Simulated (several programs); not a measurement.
**Many methods on one cell: SrBrF (P4/nmm)**

SrBrF (P4/nmm) from a database of computed structures, relaxed with r2SCAN in the unnamed code, was computed with several methods. Space group P4/nmm (No. 129), tetragonal; a = 4.218 Å, c = 7.407 Å in the conventional setting, 21.96 Å³ an atom. Sr has 4 F at 2.51 Å and 5 Br at 3.23–3.45 Å; Br has 5 Sr at 3.23–3.45 Å and 4 F at 3.34 Å; F has 4 Sr at 2.51 Å and 4 Br at 3.34 Å. Spin-unpolarised throughout; all numbers are computed.

```
CELL_PARAMETERS angstrom
4.21770 0.00000 0.00000
0.00000 4.21770 0.00000
0.00000 0.00000 7.40667
ATOMIC_POSITIONS crystal
Sr 0.00000 0.50000 0.81639
Sr 0.50000 0.00000 0.18361
Br 0.50000 0.00000 0.65002
Br 0.00000 0.50000 0.34998
F 0.50000 0.50000 0.00000
F 0.00000 0.00000 0.00000
```

Gaps and times are for a single point on this cell; volume and bulk modulus come from each method's own relaxation or energy curve at fixed shape, which is too stiff where a cell has free coordinates or axes. Times are rough, from shared hosts (Arm Neoverse V2; Intel Xeon Platinum 8259CL CPU @ 2.50GHz), and each method has its own mesh and cell size. A double dagger marks a value from a curve with shape and coordinates held. PM6 (MOPAC), PM7 (MOPAC), GFN1-xTB (tblite), GFN2-xTB (tblite) treat a cluster of cells at its zone centre, which samples few k points: where these miss a band edge, the gap comes out too large for that reason alone. Gaps from k meshes are read at a limited set of points (mesh, symmetry points, PBE's band edges), so each method's own least gap may be somewhat smaller. xTB and the PM methods were fitted mostly to molecules, and can miss a solid's gap by electronvolts. Minimal bases can be far off for gaps. Times of the plane-wave rungs are withheld (a dash), since they come from other jobs, hosts and meshes; the meshes of hybrids and Hartree-Fock don't converge their gaps to the digits shown. GLLB-SC's gap includes the derivative discontinuity. d marks a direct gap, i an indirect one (no mark: not told apart), a dash a value that wasn't computed or didn't pass its checks.

| method | kind | gap (eV) | own volume (Å³/atom) | bulk modulus (GPa) | atoms computed | processor time |
| --- | --- | --- | --- | --- | --- | --- |
| PBEsol | semilocal | – | 21.21 | – | 6 | – |
| light PBE (260 eV, its own mesh) | light plane-wave | 5.16 d | – | – | 6 | 1.5 s |
| PM7 (MOPAC) | semi-empirical | 9.35 | – | – | cluster | – |
| PM6 (MOPAC) | semi-empirical | 7.72 | – | – | cluster | – |
| GFN1-xTB (tblite) | tight binding | 4.27 | – | – | cluster | – |
| GFN2-xTB (tblite) | tight binding | 4.10 | – | – | cluster | – |
| PBE | semilocal | 5.17 d | 22.70 | 45‡ | 6 | – |
| LDA | semilocal | 4.78 d | 20.16 | – | 6 | – |
| PBE/SZV (CP2K) | small basis | 4.00 d | – | – | 6 | – |
| PBE/DZVP (CP2K) | small basis | 5.18 d | 22.91‡ | 46‡ | 6 | – |
| r2SCAN | semilocal | 5.85 d | 21.96 | 52‡ | 6 | – |
| GLLB-SC (GPAW) | model potential | 8.84 | – | – | 6 | – |
| PBE+SOC | semilocal | 5.00 d | – | – | 6 | – |
| LC-ωPBE | hybrid | 11.65 d | – | – | 6 | – |
| PBE0 | hybrid | 7.17 d | – | – | 6 | – |
| HSE06 | hybrid | 6.47 d | – | – | 6 | – |
| DDH-PBE0 | hybrid | 7.67 d | – | – | 6 | – |

Against HSE06 (6.47 eV) the nearest gap at the points sampled is that of r2SCAN (-0.61 eV) and the farthest that of LC-ωPBE (+5.18 eV). HSE06 is only a yardstick of convenience: for gaps this wide it usually falls short of measured ones, so a larger value can be the better one.

Volumes against r2SCAN's: PBEsol -3.4 %, PBE +3.4 %, LDA -8.2 %.

Only the rows marked +SOC include spin-orbit coupling.
